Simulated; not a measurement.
NiS2 (Vaesite):

```
Ni S
1.0
     5.68730    0.00000    0.00000
     0.00000    5.68730    0.00000
     0.00000    0.00000    5.68730
Ni S
4 8
Direct
  0.00000 0.50000 0.50000
  0.50000 0.50000 0.00000
  0.50000 0.00000 0.50000
  0.00000 0.00000 0.00000
  0.39550 0.10450 0.89550
  0.10450 0.89550 0.39550
  0.89550 0.39550 0.10450
  0.60450 0.60450 0.60450
  0.60450 0.89550 0.10450
  0.89550 0.10450 0.60450
  0.10450 0.60450 0.89550
  0.39550 0.39550 0.39550
```

Base run:

```yaml
Program: an electronic-structure code
Functional: PBEsol
Potentials_or_basis: built-in PAW
Cutoff: "420 eV (not typed: the program's choice for these potentials)"
k_mesh: 4 × 4 × 4
Occupations: fermi-dirac, width 0.05 eV
Spin: collinear spin, ferromagnetic start
Starting_moments: "[1.0, 1.0, 1.0, 1.0, 0.0, 0.0, 0.0, 0.0, 0.0, 0.0, 0.0, 0.0] μB"
Fixed_moment: 4 μB
```

Its results: pressure -7.1 GPa; site moments Ni +0.71; S +0.09 μB; largest force 0.448 eV/Å.

Problem. The run is repeated on the same cell with these changes: fixed moment from 4 μB to 5 μB; moments at the start from [1.0, 1.0, 1.0, 1.0, 0.0, 0.0, 0.0, 0.0, to [1.25, 1.25, 1.25, 1.25, 0.0, 0.0, 0.0, . What comes out?

Solution. Pressure -6.5 GPa; site moments Ni +0.87; S +0.11 μB; largest force 0.504 eV/Å.

Caveats: the total moment is fixed, so each spin has its own Fermi level; the PAW data sets come from PBE, with cores solved anew for the run's functional, which leaves a small shift of forces and pressure; the thresholds are loose for stress.

Cost: two timed runs behind this (PBEsol single point; inputs of 12 atoms) took 7.4 s of wall time each, on 4 threads of Arm Neoverse V1. Launch command: `dft run input.yaml --threads 4 --pin off --max-ram 11264MiB --backend cpu --events-out ev --progress --plain --runs-dir out`. The hosts were shared with other jobs. The program was a development build.
